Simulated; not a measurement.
**Ac under changes of volume**

One of the cells (38.201 Å³/atom); the others are scaled copies at fixed shape and fractional positions:

```
CELL_PARAMETERS angstrom
0.00000 2.67309 2.67309
2.67309 0.00000 2.67309
2.67309 2.67309 0.00000
ATOMIC_POSITIONS crystal
Ac 0.00000 0.00000 0.00000
```

* Program: an electronic-structure code
* Functional: PBE
* Potentials or basis: built-in PAW earlier set
* Cutoff: 590 eV (not typed: the program's choice for these potentials)
* k mesh: 9 × 9 × 9
* Occupations: fermi-dirac, width 0.05 eV
* Spin: no spin polarisation

```tsv
volume (Å³/atom)	energy over the lowest point (meV/atom)	pressure (GPa)
35.953	137.20	8.0
36.702	?	?
37.451	70.81	6.3
38.201	43.82	5.5
38.950	20.35	4.8
39.699	0.00	4.1
```

**Question.** What does the run at 36.702 Å³/atom give?

**Answer.** Energy over the lowest point 101.82 meV/atom; pressure 7.1 GPa.

Worked out: A Birch-Murnaghan fit of order 3 (a polynomial in V^(-2/3)) to the other rows has no minimum within the range. It gives 101.76 meV/atom at 36.702 Å³/atom, against the run's 101.82, and -dE/dV = 7.1 GPa, against 7.1.

Energies are extrapolated to zero smearing.

Time and hardware: 6 timed runs behind this (PBE single point) needed 2.1 to 2.5 s of wall time each (median 2.4 s), on one thread of Intel Xeon at 2.3 GHz. Launch command: `dft run input.yaml --threads 1 --pin off --max-ram 3584MiB --backend cpu --events-out ev --progress --plain --runs-dir out`. The hosts were shared with other jobs. The program was a development build.
